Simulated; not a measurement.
## ScF3 under changes of volume

One of the cells (16.150 Å³/atom); the others are scaled copies at fixed shape and fractional positions:

```xyz
4
Lattice="4.0125 0.0000 0.0000 0.0000 4.0125 0.0000 0.0000 0.0000 4.0125" Properties=species:S:1:pos:R:3 pbc="T T T"
Sc    0.0000    0.0000    0.0000
F     0.0000    0.0000    2.0062
F     0.0000    2.0062    0.0000
F     2.0062    0.0000    0.0000
```

| Property | Result |
| --- | --- |
| Program | unnamed code |
| Functional | BLYP |
| Dispersion | D4 |
| Potentials or basis | built-in PAW |
| Cutoff | 420 eV (not typed: the program's choice for these potentials) |
| k mesh | 7 × 7 × 7 |
| Occupations | fermi-dirac, width 0.05 eV |
| Spin | no spin polarisation |

```tsv
volume (Å³/atom)	energy over the lowest point (meV/atom)	pressure (GPa)	gap on the mesh (eV)
15.181	47.19	10.8	6.71
15.504	28.16	8.0	6.60
15.827	?	?	?
16.150	5.58	3.3	6.38
16.473	0.88	1.3	6.27
16.796	0.00	-0.5	6.17
17.119	2.73	-2.1	6.06
```

Task: What does the run at 15.827 Å³/atom give?

Result: Energy over the lowest point 14.54 meV/atom; pressure 5.6 GPa; gap on the mesh 6.49 eV.

Worked out: A Birch-Murnaghan fit of order 3 (a polynomial in V^(-2/3)) to the other rows has its minimum at 16.71 Å³/atom with B0 = V·E''(V) = 92 GPa and B' = 4.4. It gives 14.49 meV/atom at 15.827 Å³/atom, against the run's 14.54, and -dE/dV = 5.6 GPa, against 5.6. A straight line through the other rows of the gap, of slope -5.4 eV per unit of ln V, gives 6.49 eV, against the run's 6.49.

Energies are extrapolated to zero smearing.

Caveats: odd divisions of the mesh miss points on the zone boundary, where band edges often lie, so the gap on the mesh can be too wide; the PAW data sets come from PBE, with cores solved anew for the run's functional, which leaves a small shift of forces and pressure.

A mesh can miss the band edges.

Time and hardware: 7 timed runs behind this (BLYP+D4 single point; inputs of 4 atoms) took 0.76 to 0.99 s of wall time each (median 0.8 s), on 2 threads of AMD EPYC 7R43 (Zen 3). Launch command: `dft run input.yaml --threads 2 --pin off --max-ram 5120MiB --backend cpu --events-out ev --progress --plain --runs-dir out`. The hosts were shared, and the program was a development build.
